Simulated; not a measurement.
Wanted: the native input for a run.

```yaml
Task: single point
Functional: PBE
Potentials_or_basis: built-in PAW
Cutoff: "420 eV (not typed: the program's choice for these potentials)"
k_mesh: 9 × 9 × 9
Occupations: fermi-dirac, width 0.05 eV
Spin: collinear spin, ferromagnetic start
Starting_moments: "[1.0, 0.0] μB"
```

The system is YbO.

```
Yb O
1.0
     0.00000    2.43000    2.43000
     2.43000    0.00000    2.43000
     2.43000    2.43000    0.00000
Yb O
1 1
Direct
  0.00000 0.00000 0.00000
  0.50000 0.50000 0.50000
```

One way to write it, as run:

input.yaml

```yaml
crystal:
  lattice:
    - [0.0, 2.43, 2.43]
    - [2.43, 0.0, 2.43]
    - [2.43, 2.43, 0.0]
  atoms:
    - { symbol: Yb, position: [0.0, 0.0, 0.0], spin: 1.0 }
    - { symbol: O, position: [0.5, 0.5, 0.5] }
hamiltonian:
  xc: pbe
  pseudopotentials: { kind: paw }
magnetization:
  spin_polarized: true
kpoints:
  mp_grid: { grid: [9, 9, 9] }
scf:
  occupations: { method: fermi_dirac, width: 0.05 }
output:
  forces: true
  stress: true
  eigenvalues: true
```

Potentials or basis: built-in PAW.

The run is started by

```console
$ dft run input.yaml --threads 2 --pin off --max-ram 5632MiB --backend cpu --events-out ev --progress --plain --runs-dir out
```

It gave:

- Pressure: -2.8 GPa
- Band gap on the k mesh: none (metal or under the smearing width)
- Net moment: 0.00 μB per cell
- Absolute moment: 0.00 μB per cell

Caveat: the pressure holds a Pulay correction of +0.5 GPa for the finite cutoff; spin-orbit coupling is left out, which moves the levels of the heavy elements; without U or exact exchange the f levels are misplaced, which can shift volumes; the starting moments weren't kept.

Wall time 1.9 s on 2 threads of Arm Neoverse V2, with other jobs on the host, peak memory 0.31 GiB.
